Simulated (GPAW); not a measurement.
# Ta (P6_3/mmc) in GPAW: a series of runs

One crystal, Ta, is run at these levels: LDA, r2SCAN; tasks: band structure, equation of state.

All numbers are computed with GPAW 26.7.0; they aren't measurements. Logs are shortened: lines on timing, memory, paths and dates and some standing lists are left out, and cuts for length are marked. The log counts tension as positive stress, the text compression.

## Step 1: Starting point

It takes space group P6_3/mmc (No. 194, hexagonal). The conventional cell has a = 2.900 Å, b = 2.900 Å, c = 5.166 Å, α = 90.00°, β = 90.00°, γ = 120.00°. Ta (site symmetry -6m2) is surrounded by 12 Ta at 2.90 to 3.08 Å.

This isn't the form of Ta at room conditions, which is bcc.

## Step 2: Band structure, LDA

run.py reads:

```python
from ase import Atoms
from ase.dft.bandgap import bandgap
from ase.io import write
from ase.units import GPa
from gpaw import GPAW, PW

atoms = Atoms(['Ta', 'Ta'],
              cell=[[2.9003720726, 0.0, 0.0],
                    [-1.4501860363, 2.5117958953, 0.0],
                    [0.0, 0.0, 5.166274]],
              scaled_positions=[[0.3333333333, 0.6666666667, 0.25],
                                [0.6666666667, 0.3333333333, 0.75]],
              pbc=True)

calc = GPAW(mode=PW(600),
            xc='LDA',
            kpts={'size': (9, 9, 4), 'gamma': True},
            occupations={'name': 'fermi-dirac', 'width': 0.05},
            nbands=26,
            convergence={'density': 1e-05, 'energy': 1e-05},
            maxiter=150,
            txt='gpaw.txt')
atoms.calc = calc
energy = atoms.get_potential_energy()
forces = atoms.get_forces()
stress = atoms.get_stress()
calc.write('gs.gpw')
write('result.traj', atoms)
print(f'Energy: {energy:.6f} eV')
print('Forces (eV/A):')
print(forces.round(4))
print('Stress (GPa):', (stress / GPa).round(3))
print('Fermi level:', round(calc.get_fermi_level(), 4), 'eV')
print(f'Gap: {bandgap(calc)[0]:.4f} eV, direct: {bandgap(calc, direct=True)[0]:.4f} eV')

path = atoms.cell.bandpath('GMKGALHA,LM,KH', npoints=100, eps=1e-4)
bs_calc = calc.fixed_density(kpts=path, symmetry='off', nbands=38,
                             convergence={'bands': 'CBM+6.0', 'eigenstates': 1e-6}, txt='bands.txt')
bs = bs_calc.band_structure()
bs.write('bs.json')
print(f'Gap on the path: {bandgap(bs_calc)[0]:.4f} eV')
```

Potentials or basis: the program's PAW data sets (release 1.2.1) made for this functional, pw.

Started as:

```sh
> OMP_NUM_THREADS=1 python run.py
```

gpaw.txt:

```text
__  _  _
 | _ |_)|_||  |
 |__||  | ||/\| - 26.7.0

Input parameters:
  mode=PW(ecut=600.0),
  convergence={'density': 1e-05, 'energy': 1e-05},
  kpts=MonkhorstPack(size=(9, 9, 4), gamma=True),
  maxiter=150,
  nbands=26,
  occupations=Occupations(name='fermi-dirac', width=0.05),
  xc=XC(name='LDA')

Diagonalizing LCAO Hamiltonian
Converting LCAO to pw mode

          Ta

        Ta

Atoms  # Å, Bohr magnetons
|   | symbol |         x |        y |        z |    initial magnetic moments |
|---|--------|-----------|----------|----------|-----------------------------|
| 0 |     Ta | -0.000000 | 1.674531 | 1.291568 | ( 0.0000,  0.0000,  0.0000) |
| 1 |     Ta |  1.450186 | 0.837265 | 3.874705 | ( 0.0000,  0.0000,  0.0000) |

Unit cell  # Å
| periodic |         x |        y |        z |  lengths |     angles |
|----------|-----------|----------|----------|----------|------------|
|      yes |  2.900372 | 0.000000 | 0.000000 | 2.900372 |  90.000000 |
|      yes | -1.450186 | 2.511796 | 0.000000 | 2.900372 |  90.000000 |
|      yes |  0.000000 | 0.000000 | 5.166274 | 5.166274 | 120.000000 |

Number of symmetries: 12
Symmetry operations  # r_c * U_cc + t_c -> r_c
|    | kind |            matrix            |
|----|------|------------------------------|
|  0 |  σ   |  1, 1, 0,  0,-1, 0,  0, 0, 1 |
|  1 |  S6  |  1, 1, 0, -1, 0, 0,  0, 0,-1 |
|  2 |  E   |  1, 0, 0,  0, 1, 0,  0, 0, 1 |
|  3 |  C2  |  1, 0, 0, -1,-1, 0,  0, 0,-1 |
|  4 |  C2  |  0, 1, 0,  1, 0, 0,  0, 0,-1 |
|  5 |  C3  |  0, 1, 0, -1,-1, 0,  0, 0, 1 |
|  6 |  S6  |  0,-1, 0,  1, 1, 0,  0, 0,-1 |
|  7 |  σ   |  0,-1, 0, -1, 0, 0,  0, 0, 1 |
|  8 |  σ   | -1, 0, 0,  1, 1, 0,  0, 0, 1 |
|  9 |  i   | -1, 0, 0,  0,-1, 0,  0, 0,-1 |
| 10 |  C3  | -1,-1, 0,  1, 0, 0,  0, 0, 1 |
| 11 |  C2  | -1,-1, 0,  0, 1, 0,  0, 0,-1 |

BZ-sampling:
  Number of BZ points: 324
  Number of IBZ points: 43

  Monkhorst-Pack size: [9, 9, 4]
  Monkhorst-Pack shift: [0.0, 0.0, 0.125]

K-points  # in reciprocal-cell coordinates
|     |                                coordinates |     weight |
|-----|--------------------------------------------|------------|
|   0 | (  0.00000000,   0.00000000,   0.00000000) | 0.00308642 |
|   1 | (  0.00000000,   0.00000000,   0.25000000) | 0.00617284 |
|   2 | (  0.00000000,   0.00000000,   0.50000000) | 0.00308642 |
|   3 | (  0.11111111,   0.00000000,  -0.25000000) | 0.01851852 |
|   4 | (  0.11111111,   0.00000000,   0.00000000) | 0.01851852 |
|   5 | (  0.11111111,   0.00000000,   0.25000000) | 0.01851852 |
|   6 | (  0.11111111,   0.00000000,   0.50000000) | 0.01851852 |
|   7 | (  0.22222222,  -0.11111111,   0.00000000) | 0.01851852 |
|   8 | (  0.22222222,  -0.11111111,   0.25000000) | 0.03703704 |
|   9 | (  0.22222222,  -0.11111111,   0.50000000) | 0.01851852 |
| ... |                                            |            |
|  42 | (  0.44444444,   0.44444444,   0.50000000) | 0.01851852 |

Plane wave coefficients: 1275
Cutoff: 600.0 eV

Spin-components: 1 (collinear spins)
Bands:           26
Projectors:      12
Spin-degeneracy: 2
Datatype:        complex128

Parallelization:
  kpt:    1
  domain: 1
  band:   1

Density:
  Valence electrons: 26.0
  Components: 1
  Grid points: [18 18 30]
  Charge: 0.0  # |e|

Potential:
  Grid points: [18 18 30]

species:
  Ta:
    name:    Tantalum
    Z:       73.0
    valence: 13
    core:    60
    charge:  0.0  # [|e|]
    compensation charges:
      type: gauss
      rc: 0.42  # [Å]
      lmax: 2
    cutoffs:
      filter: 2.36  # [Å]
      core: 3.45  # [Å]
    projectors
    | kind |    occ | energy [eV] | rcut [Å] |
    |------|--------|-------------|----------|
    |   5s |  2.000 |     -72.979 |    1.365 |
    |   6s |  2.000 |      -5.599 |    1.365 |
    |   5p |  6.000 |     -39.590 |    1.349 |
    |   6p |  0.000 |      -1.483 |    1.349 |
    |   5d |  3.000 |      -3.794 |    1.307 |
    |    d |        |      23.417 |    1.307 |

    Using partial waves for Ta as LCAO basis

Reference energy: -847844.639163  # eV

eigensolver:
  PPCG
  Converge bands: occupied
  niter=2

density mixing:
  MSR1-Mixer
  Pratt-step length: 0.05
  Maximum mixing coefficient: 0.75
  Old densities: 10
  SVD Regularization: 0.005
  Good broyden scale: 1.0
  Trust region scale: 1.0
  Backstep threshold: 4.0
  History deletion threshold: 6.0
  Fourier metric: weight=20.0, sigma=0.015

occupation numbers:
  Fermi-Dirac:
    width: 0.0500  # eV

poisson solver:
  ecut: 4800.0  # eV

xc functional:
  name: None

convergence criteria:
- Maximum integral of absolute [dens]ity change: 1e-05 electrons / valence electron
- Maximum [total energy] change in last 3 cyles: 1e-05 eV / valence electron
- Maximum integral of absolute [eigenst]ate change: 4e-08 eV^2 / valence electron
maximum number of iterations: 150

SCF iterations
|iter     | |      energy | eigst |  dens |
|---------|-|-------------|-------|-------|
|iter:   1| |  -21.527965 | -0.08 |       |
|iter:   2| |  -21.475366 | -2.47 | -1.29 |
|iter:   3| |  -21.179312 | -1.71 | -1.32 |
|iter:   4| |  -21.184261 | -3.65 | -2.02 |
|iter:   5| |  -21.186411 | -4.43 | -2.34 |
|iter:   6| |  -21.186425 | -6.35 | -3.47 |
|iter:   7| |  -21.186427c| -7.82c| -4.06 |
|iter:   8| |  -21.186427c| -7.83c| -4.77 |
|iter:   9| |  -21.186427c| -8.80c| -5.62c|

Converged in 9 steps
Energy contributions relative to reference atoms: (reference = -847844.639163)

Energy contributions:
  Kinetic:           4.667972
  Coulomb:          -6.736422
  Zero:             -0.552404
  External:          0.000000
  Xc:              -18.553836
  Entropy:          -0.023474
  Spinorbit:         0.000000
  ----------------------------
  Free energy:     -21.198164
  Extrapolated:    -21.186427

dipole moment: (-0.000002, -0.000003, -0.000007)  # |e|*Ang

Fermi level: 11.251
Eigenvalues  # (at kpt = [0.000, 0.000, 0.000])
| band index |      eig [eV] | occ [0-2] |
|------------|---------------|-----------|
|          0 |       -56.157 |     2.000 |
|        ... |               |           |
|          3 |       -22.471 |     2.000 |
|          4 |       -22.369 |     2.000 |
|          5 |       -22.369 |     2.000 |
|          6 |       -22.287 |     2.000 |
|          7 |       -22.287 |     2.000 |
|          8 |         3.191 |     2.000 |
[... 8 lines left out ...]
|         17 |        14.152 |     0.000 |
|         18 |        16.288 |     0.000 |
|        ... |               |           |
|         25 |        31.878 |     0.000 |

No gap
No difference between direct/indirect transitions

Forces  # eV/Ang
|        x |       y |        z |
|----------|---------|----------|
| -0.00000 | 0.00000 |  0.00000 |  # Ta   0
|  0.00000 | 0.00000 | -0.00000 |  # Ta   1

Stress tensor  # eV/Ang^3
|        x |        y |        z |
|----------|----------|----------|
| 0.081459 | 0.000000 | 0.000000 |
| 0.000000 | 0.081459 | 0.000000 |
| 0.000000 | 0.000000 | 0.060739 |

# Writing to gs.gpw (mode='')
```

Wall time 53 s (1 thread of Arm Neoverse V2, shared host); peak memory 0.29 GiB.

Results:

```yaml
Free_energy: -21.1982 eV
Pressure: -11.9 GPa
Band_gap_along_the_path: none (metal or under the smearing width)
```

Levels at the corners of the path, in eV from the Fermi level:
```
point  band 11  band 12  band 13  band 14  band 15  band 16
    Γ    -0.56     0.02     0.57     0.57     1.12     1.12
    M    -3.27    -0.37    -0.35     0.51     0.83     5.43
    K    -1.88    -1.57    -0.54    -0.54     1.05     3.95
    Γ    -0.56     0.02     0.57     0.57     1.12     1.12
    A    -1.13    -1.13     0.62     0.62     0.62     0.62
    L    -2.26    -2.26     1.57     1.57     2.54     2.54
    H    -1.90    -1.90    -0.56    -0.56     1.48     1.48
    A    -1.13    -1.13     0.62     0.62     0.62     0.62
    L    -2.26    -2.26     1.57     1.57     2.54     2.54
    M    -3.27    -0.37    -0.35     0.51     0.83     5.43
    K    -1.88    -1.57    -0.54    -0.54     1.05     3.95
    H    -1.90    -1.90    -0.56    -0.56     1.48     1.48
```

Caveat: spin-orbit coupling is left out, which moves the levels of the heavy elements.

## Step 3: Equation of state, LDA

run.py reads:

```python
from ase import Atoms
from ase.eos import EquationOfState
from ase.io import Trajectory
from ase.units import GPa
from gpaw import GPAW, PW

atoms = Atoms(['Ta', 'Ta'],
              cell=[[2.9003720726, 0.0, 0.0],
                    [-1.4501860363, 2.5117958953, 0.0],
                    [0.0, 0.0, 5.166274]],
              scaled_positions=[[0.3333333333, 0.6666666667, 0.25],
                                [0.6666666667, 0.3333333333, 0.75]],
              pbc=True)

traj = Trajectory('eos.traj', 'w')
volumes, energies = [], []
for x in [0.94, 0.96, 0.98, 1.0, 1.02, 1.04, 1.06]:
    a = atoms.copy()
    a.set_cell(atoms.cell * x**(1 / 3), scale_atoms=True)
    calc = GPAW(mode=PW(600),
                xc='LDA',
                kpts={'size': (9, 9, 4), 'gamma': True},
                occupations={'name': 'fermi-dirac', 'width': 0.05},
                nbands=26,
                convergence={'density': 1e-05, 'energy': 1e-05},
                maxiter=150,
                txt=f'eos-{x:.2f}.txt')
    a.calc = calc
    energies.append(a.get_potential_energy(force_consistent=True))
    volumes.append(a.get_volume())
    p = -a.get_stress()[:3].mean() / GPa
    calc.write(f'eos-{x:.2f}.gpw')
    traj.write(a)
    print(f'{x:.2f} {volumes[-1]:10.4f} A^3 {energies[-1]:14.6f} eV {p:9.3f} GPa', flush=True)

v0, e0, B = EquationOfState(volumes, energies, eos='birchmurnaghan').fit()
print(f'V0 = {v0:.4f} A^3, E0 = {e0:.6f} eV, B0 = {B / GPa:.2f} GPa')
```

Potentials or basis: the program's PAW data sets (release 1.2.1) made for this functional, pw.

Started as:

```sh
> OMP_NUM_THREADS=1 python run.py
```

Output:

```text
__  _  _
 | _ |_)|_||  |
 |__||  | ||/\| - 26.7.0

Input parameters:
  mode=PW(ecut=600.0),
  convergence={'density': 1e-05, 'energy': 1e-05},
  kpts=MonkhorstPack(size=(9, 9, 4), gamma=True),
  maxiter=150,
  nbands=26,
  occupations=Occupations(name='fermi-dirac', width=0.05),
  xc=XC(name='LDA')

Diagonalizing LCAO Hamiltonian
Converting LCAO to pw mode

          Ta

        Ta

Atoms  # Å, Bohr magnetons
|   | symbol |         x |        y |        z |    initial magnetic moments |
|---|--------|-----------|----------|----------|-----------------------------|
| 0 |     Ta | -0.000000 | 1.640347 | 1.265203 | ( 0.0000,  0.0000,  0.0000) |
| 1 |     Ta |  1.420582 | 0.820173 | 3.795608 | ( 0.0000,  0.0000,  0.0000) |

Unit cell  # Å
[... 133 lines left out ...]
|iter:   1| |  -21.590808 | +0.00 |       |
|iter:   2| |  -21.544112 | -2.35 | -1.32 |
|iter:   3| |  -21.269682 | -1.76 | -1.35 |
|iter:   4| |  -21.275392 | -3.85 | -2.05 |
|iter:   5| |  -21.277982 | -4.44 | -2.35 |
|iter:   6| |  -21.278004 | -6.39 | -3.49 |
|iter:   7| |  -21.278007c| -7.82c| -4.06 |
|iter:   8| |  -21.278007c| -7.79c| -4.77 |
|iter:   9| |  -21.278007c| -8.80c| -5.78c|

Converged in 9 steps
Energy contributions relative to reference atoms: (reference = -847844.639163)

Energy contributions:
  Kinetic:          18.569425
  Coulomb:         -18.226862
  Zero:             -0.566315
  External:          0.000000
  Xc:              -21.042395
  Entropy:          -0.023717
  Spinorbit:         0.000000
  ----------------------------
  Free energy:     -21.289865
  Extrapolated:    -21.278007

dipole moment: (-0.000002, -0.000003, -0.000007)  # |e|*Ang

Fermi level: 12.151
Eigenvalues  # (at kpt = [0.000, 0.000, 0.000])
| band index |      eig [eV] | occ [0-2] |
|------------|---------------|-----------|
|          0 |       -55.127 |     2.000 |
|        ... |               |           |
|          3 |       -21.385 |     2.000 |
|          4 |       -21.268 |     2.000 |
|          5 |       -21.268 |     2.000 |
|          6 |       -21.169 |     2.000 |
|          7 |       -21.169 |     2.000 |
|          8 |         3.834 |     2.000 |
[... 8 lines left out ...]
|         17 |        15.227 |     0.000 |
|         18 |        17.553 |     0.000 |
|        ... |               |           |
|         25 |        33.741 |     0.000 |

No gap
No difference between direct/indirect transitions

Stress tensor  # eV/Ang^3
|        x |        y |         z |
|----------|----------|-----------|
| 0.008061 | 0.000000 |  0.000000 |
| 0.000000 | 0.008061 |  0.000000 |
| 0.000000 | 0.000000 | -0.005886 |

# Writing to eos-0.94.gpw (mode='')
```

stdout:

```text
0.94    35.3788 A^3     -21.289865 eV    -0.547 GPa
0.96    36.1316 A^3     -21.277422 eV    -4.731 GPa
0.98    36.8843 A^3     -21.246256 eV    -8.519 GPa
1.00    37.6370 A^3     -21.198164 eV   -11.945 GPa
1.02    38.3898 A^3     -21.134755 eV   -15.043 GPa
1.04    39.1425 A^3     -21.057493 eV   -17.845 GPa
1.06    39.8953 A^3     -20.967712 eV   -20.376 GPa
<dir> UserWarning: The minimum volume of your fit is not in your volumes.  You may not have a minimum in your dataset!
  warnings.warn(
V0 = 35.2908 A^3, E0 = -21.290007 eV, B0 = 208.98 GPa
```

It took 2.5 min on 1 thread of Arm Neoverse V2, shared host; peak memory 0.24 GiB.

What came out:

```
Equilibrium volume                        : 17.65 Å³/atom (rough: see the caveat)
Bulk modulus at fixed shape and positions : 209 GPa (rough)
```

Energy against volume, from the lowest point:
| volume (Å³/atom) | energy (meV/atom) |
| --- | --- |
| 17.689 | 0.00 |
| 18.066 | 6.22 |
| 18.442 | 21.80 |
| 18.819 | 45.85 |
| 19.195 | 77.56 |
| 19.571 | 116.19 |
| 19.948 | 161.08 |

Caveat: the minimum lies near or beyond the end of the volumes run; the cell was scaled at fixed shape and fractional positions, which overstates the stiffness of a crystal with free parameters, most of all of layers and chains.

## Step 4: Equation of state, r2SCAN

Edit run.py of step 3 so:

```diff
@@ -20,3 +20,3 @@
     calc = GPAW(mode=PW(600),
-                xc='LDA',
+                xc='MGGA_X_R2SCAN+MGGA_C_R2SCAN',
                 kpts={'size': (9, 9, 4), 'gamma': True},
```

Potentials or basis: GPAW PAW data sets (gpaw-data 1.2.1), pw.

Started as:

```sh
> OMP_NUM_THREADS=1 python run.py
```

Run time: 8.3 min. Hardware: 1 thread of Arm Neoverse V2, shared host; peak memory 0.93 GiB.

It converged, with:

```yaml
Equilibrium_volume: "18.59 Å³/atom (rough: see the caveat)"
Bulk_modulus_at_fixed_shape_and_positions: 197 GPa (rough)
```

Energy against volume, from the lowest point:
| volume (Å³/atom) | energy (meV/atom) |
| --- | --- |
| 17.689 | 27.98 |
| 18.066 | 8.66 |
| 18.442 | 0.00 |
| 18.819 | 1.07 |
| 19.195 | 11.00 |
| 19.571 | 28.99 |
| 19.948 | 54.29 |

Caveat: the cell was scaled at fixed shape and fractional positions, which overstates the stiffness of a crystal with free parameters, most of all of layers and chains; the PAW data sets were made with another functional, which shifts forces and pressure a little. Spin-orbit coupling is left out, which matters for the levels of Ta.
